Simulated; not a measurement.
# Point defect: H interstitial in Al3GaN4

The calculation used DFT PBE, scalar-relativistic, plane waves, PAW. Settings: 420 eV cutoff, 2×2×2 k-mesh, shifted by half a step, Gaussian smearing of 0.01 eV, collinear spin in charge 0 alone.

Host crystal, relaxed:

```
CELL_PARAMETERS angstrom
5.08300 0.00000 -0.00018
0.00000 3.15106 0.00000
-0.00358 0.00000 5.45540
ATOMIC_POSITIONS crystal
Al 0.50017 0.50000 0.16730
Al 0.00065 0.50000 0.83503
Al 0.00094 0.00000 0.33148
Ga 0.49941 0.00000 0.66622
N 0.11010 0.00000 0.66627
N 0.12283 0.50000 0.16717
N 0.62584 0.50000 0.84123
N 0.62366 0.00000 0.32529
```

Supercell of 32 atoms, rows in host cell vectors: -1 0 -1; -1 0 1; 1 2 0. Atoms relax at the host's cell, keeping the symmetry that the supercell leaves at the site. The cell is small, so energies carry finite-size errors of tenths of an eV. The host's Kohn–Sham gap is 3.37 eV.

Defect: H interstitial, charge 0.

Command:

```bash
dft run input.yaml --threads 4 --pin off --max-ram 10240MiB --backend cpu --events-out ev --progress --plain --runs-dir out
```

The input:

```yaml
crystal:
  lattice:
    - [-5.0794255098, 0.0, -5.4552194285]
    - [-5.0865818156, 0.0, 5.45557693]
    - [5.0830036627, 6.3021119225, -0.0001787507]
  atoms:
    - { symbol: Al, position: [0.291263833, 0.458563073, 0.25] }
    - { symbol: Al, position: [0.541263833, 0.708563073, 0.75] }
    - { symbol: Al, position: [0.791263833, 0.958563073, 0.25], spin: 0.083 }
    - { symbol: Al, position: [0.041263833, 0.208563073, 0.75] }
    - { symbol: Al, position: [0.2071564839, 0.0421907957, 0.25], spin: 0.083 }
    - { symbol: Al, position: [0.4571564839, 0.2921907957, 0.75] }
    - { symbol: Al, position: [0.7071564839, 0.5421907957, 0.25] }
    - { symbol: Al, position: [0.9571564839, 0.7921907957, 0.75] }
    - { symbol: Al, position: [0.5837856712, 0.9152693642, 0.5], spin: 0.083 }
    - { symbol: Al, position: [0.8337856712, 0.1652693642, 0.0] }
    - { symbol: Al, position: [0.0837856712, 0.4152693642, 0.5] }
    - { symbol: Al, position: [0.3337856712, 0.6652693642, 0.0], spin: 0.083 }
    - { symbol: Ga, position: [0.9171859205, 0.5834062433, 0.0] }
    - { symbol: Ga, position: [0.1671859205, 0.8334062433, 0.5] }
    - { symbol: Ga, position: [0.4171859205, 0.0834062433, 0.0], spin: 0.083 }
    - { symbol: Ga, position: [0.6671859205, 0.3334062433, 0.5], spin: 0.083 }
    - { symbol: "N", position: [0.3618152701, 0.028088612, 0.5], spin: 0.083 }
    - { symbol: "N", position: [0.6118152701, 0.278088612, 0.0] }
    - { symbol: "N", position: [0.8618152701, 0.528088612, 0.5] }
    - { symbol: "N", position: [0.1118152701, 0.778088612, 0.0], spin: 0.083 }
    - { symbol: "N", position: [0.4800013091, 0.6471696558, 0.25] }
    - { symbol: "N", position: [0.7300013091, 0.8971696558, 0.75] }
    - { symbol: "N", position: [0.9800013091, 0.1471696558, 0.25] }
    - { symbol: "N", position: [0.2300013091, 0.3971696558, 0.75] }
    - { symbol: "N", position: [0.8914651529, 0.7326993067, 0.25] }
    - { symbol: "N", position: [0.1414651529, 0.9826993067, 0.75] }
    - { symbol: "N", position: [0.3914651529, 0.2326993067, 0.25], spin: 0.083 }
    - { symbol: "N", position: [0.6414651529, 0.4826993067, 0.75] }
    - { symbol: "N", position: [0.0255263592, 0.3508139493, 0.0] }
    - { symbol: "N", position: [0.2755263592, 0.6008139493, 0.5] }
    - { symbol: "N", position: [0.5255263592, 0.8508139493, 0.0], spin: 0.083 }
    - { symbol: "N", position: [0.7755263592, 0.1008139493, 0.5], spin: 0.083 }
    - { symbol: H, position: [0.4791666667, 0.9791666667, 0.25], spin: 0.083 }
  host:
    lattice:
      - [5.0830036627, 0.0, -0.0001787507]
      - [0.0, 3.1510559613, 0.0]
      - [-0.0035781529, 0.0, 5.4553981792]
    atoms:
      - { symbol: Al, position: [0.500173094, 0.5, 0.16729924] }
      - { symbol: Al, position: [0.0006527204, 0.5, 0.8350343118] }
      - { symbol: Al, position: [0.0009449646, 0.0, 0.3314836929] }
      - { symbol: Ga, position: [0.4994078362, 0.0, 0.6662203228] }
      - { symbol: "N", position: [0.1100961179, 0.0, 0.6662733419] }
      - { symbol: "N", position: [0.1228290351, 0.5, 0.1671683467] }
      - { symbol: "N", position: [0.6258355403, 0.5, 0.8412341538] }
      - { symbol: "N", position: [0.6236596915, 0.0, 0.3252875901] }
basis:
  ecutwfc: 420
  xc_grid: 2
kpoints:
  mp_grid: { grid: [2, 2, 2], shift: [0.5, 0.5, 0.5] }
hamiltonian:
  xc: pbe
scf:
  occupations: { method: gaussian, width: 0.01 }
output:
  forces: true
  stress: false
  eigenvalues: true
  populations: true
  charged_corrections:
    defect_position: [0.47916667, 0.97916667, 0.25]
    epsilon: [[10.1413, 0.0, -0.0057], [0.0, 8.7777, 0.0], [-0.0057, 0.0, 8.8157]]
magnetization:
  spin_polarized: true
relax:
  adjacent_minimum: "off"
  f_tol: 0.025
  max_steps: 45
```

From the output:

```
Warning: RAYON_NUM_THREADS=4 ignored (pool sized by the plan → 4); use --threads N
Crystal: 33 atoms, lattice volume = 349.513 Å³
Basis set: ecut = 420 eV, 6803 PW (Γ), exchange–correlation on 100×100×120 points (8 copies of the dense FFT grid, shifted against one another)
Bands: 118, of which v1, the nominal top of the filled ones, is band 85 counted from 1 (84 counted from 0)
Symmetry: 2 space group operations
Space group: Cm (ITA 8), of the structure as read, at distance tolerance 7.0e-5 Å
k-points: 3 of 8 (time reversal used)
relax step   1: F+E_penalty+E_count = -27775.47584577 eV  Δ(F+E_penalty+E_count) = +0.000e0 eV  max|allowed force component| = 6.559e-1 eV/Å  Δτ_max = 0.0000 Å
relax step   2: F+E_penalty+E_count = -27775.62166441 eV  Δ(F+E_penalty+E_count) = -1.458e-1 eV  max|allowed force component| = 2.444e-1 eV/Å  Δτ_max = 0.1952 Å
relax step   3: F+E_penalty+E_count = -27775.63799222 eV  Δ(F+E_penalty+E_count) = -1.633e-2 eV  max|allowed force component| = 6.312e-2 eV/Å  Δτ_max = 0.0532 Å
relax step   4: F+E_penalty+E_count = -27775.63896347 eV  Δ(F+E_penalty+E_count) = -9.713e-4 eV  max|allowed force component| = 1.229e-2 eV/Å  Δτ_max = 0.0148 Å
SCF converged after 6 iterations
Free energy (F): -27775.638963 eV
E sigma→0 (E₀):  -27775.638963 eV
Fermi energy:    8.743692 eV
```

The relaxation gained 0.16 eV in 4 steps. It took 31 s on 4 threads of Intel(R) Xeon(R) Platinum 8375C CPU @ 2.90GHz (Ice Lake), with other jobs on the host, peak memory 1.2 GiB.